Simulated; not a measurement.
## Be2BH3O5: a run for the field gradients

```yaml
crystal:
  lattice:
    - [3.872853, -2.213898, 0.0]
    - [3.872853, 2.213898, 0.0]
    - [-0.382421, 0.0, 10.800076]
  atoms:
    - { symbol: Be, position: [0.328811, 0.330973, 0.194834] }
    - { symbol: Be, position: [0.330973, 0.328811, 0.694834] }
    - { symbol: Be, position: [0.670167, 0.66945, 0.298736] }
    - { symbol: Be, position: [0.66945, 0.670167, 0.798736] }
    - { symbol: B, position: [0.999717, 0.000179, 0.248962] }
    - { symbol: B, position: [0.000179, 0.999717, 0.748962] }
    - { symbol: H, position: [0.432203, 0.433408, 0.010167] }
    - { symbol: H, position: [0.433408, 0.432203, 0.510167] }
    - { symbol: H, position: [0.925794, 0.541291, 0.49215] }
    - { symbol: H, position: [0.54339, 0.924595, 0.492257] }
    - { symbol: H, position: [0.924595, 0.54339, 0.992257] }
    - { symbol: H, position: [0.541291, 0.925794, 0.99215] }
    - { symbol: O, position: [0.312988, 0.321378, 0.044633] }
    - { symbol: O, position: [0.321378, 0.312988, 0.544633] }
    - { symbol: O, position: [0.691775, 0.999815, 0.24884] }
    - { symbol: O, position: [0.311931, 0.689024, 0.249326] }
    - { symbol: O, position: [0.999959, 0.308614, 0.249248] }
    - { symbol: O, position: [0.308614, 0.999959, 0.749248] }
    - { symbol: O, position: [0.999815, 0.691775, 0.74884] }
    - { symbol: O, position: [0.689024, 0.311931, 0.749326] }
    - { symbol: O, position: [0.679367, 0.676682, 0.453338] }
    - { symbol: O, position: [0.676682, 0.679367, 0.953338] }
kpoints:
  mp_grid: { grid: [6, 6, 3] }
scf:
  occupations: { method: fermi_dirac, width: 0.02 }
  lower_state_search: light
hamiltonian:
  xc: pbe
  pseudopotentials: { kind: nc }
output:
  forces: true
  stress: true
  populations: true
  efg:
    quadrupole_moments_barn: { Be: 0.05288, B: 0.04059, H: 0.00285783, O: -0.02558 }
    contact_densities: true
```

```sh
dft run input.yaml --threads 1 --pin off --max-ram 2560MiB --backend cpu --events-out ev --progress --plain --runs-dir out
```

(1) What happens when this input is run?

Results:

(1) The input was rejected before any iteration. The program says:

```
Error: output.efg without hamiltonian.pseudopotentials.kind: paw|paw_fr|all_electron or hamiltonian.pseudopotentials.kind: all_electron — the all-electron EFG reconstruction needs the PAW one-centre densities; drop the efg request, or set kind: paw (paw_fr under spin-orbit coupling) (under a functional that reads the kinetic-energy density, kind: paw is refused in some combinations and carries risks of its own in the rest: see hamiltonian.xc for the refusals and hamiltonian.pseudopotentials.kind for the risks, both in the input reference; kind: paw is refused beside gw.static_remainder)
```

Against a sound input the change was `scf.lower_state_search`: not typed → light; `hamiltonian.pseudopotentials`: {kind: paw} → {kind: nc}. The message points to `hamiltonian.pseudopotentials`.

With the sound settings the run converges and gives V_zz (10²¹ V/m²) Be1 -0.27 (η 0.10), Be3 -0.044 (η 0.26), B 2.45 (η 0.02), H7 3.69 (η 0.01), H9 2.00 (η 0.12), H10 1.86 (η 0.13), among others; a site carries the number of its first atom in the input. The lattice is static: at room temperature water may turn and average the couplings of its hydrogen.
